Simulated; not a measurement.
# SnPt: how the free axis answers a strain

SnPt, P6_3/mmc, a = 4.124 Å, c = 5.439 Å. The structure is a COD entry; whether it is the stable form wasn't checked. The program: PBEsol, PAW, 420 eV, Γ-centred 12×12×10 mesh on 4 atoms, Gaussian smearing 0.10 eV; no spin polarisation. Series: uniaxial strain along c, with a, b and atoms relaxed; x is the strain in per cent. y is the change of a in per cent of 4.124 Å.

| x (%) | y (%) |
| --- | --- |
| -3.0 | ? |
| -2.0 | 0.58 |
| -1.0 | 0.29 |
| 0.0 | 0.00 |
| 1.0 | -0.29 |
| 2.0 | -0.58 |
| 3.0 | -0.88 |

**Question.** Fit y = c1 x + c2 x² to the other rows, say what c1 measures, and predict the missing y.

**Answer.** Least squares on the rows shown. y = −0.2907 x − 0.0006181 x². So −c1 = 0.291 is Poisson's ratio for this pair of axes. At x = -3.0 the fit asked for gives 0.87 %. The run gave 0.88 %, so the fit is 0.01 % too low, a small miss on the scale of the series.

Spin–orbit coupling is left out, which can shift energies with elements as heavy as these.

Wall-clock times with 4 atoms in the input, where recorded: PBEsol single point, 16 s; PBEsol cell relaxation (6 runs), 2.6 to 2.8 min each. They ran on one thread of Arm Neoverse V1. Each time covers all that its run computed. The hosts were shared with other jobs. The program was a development build.
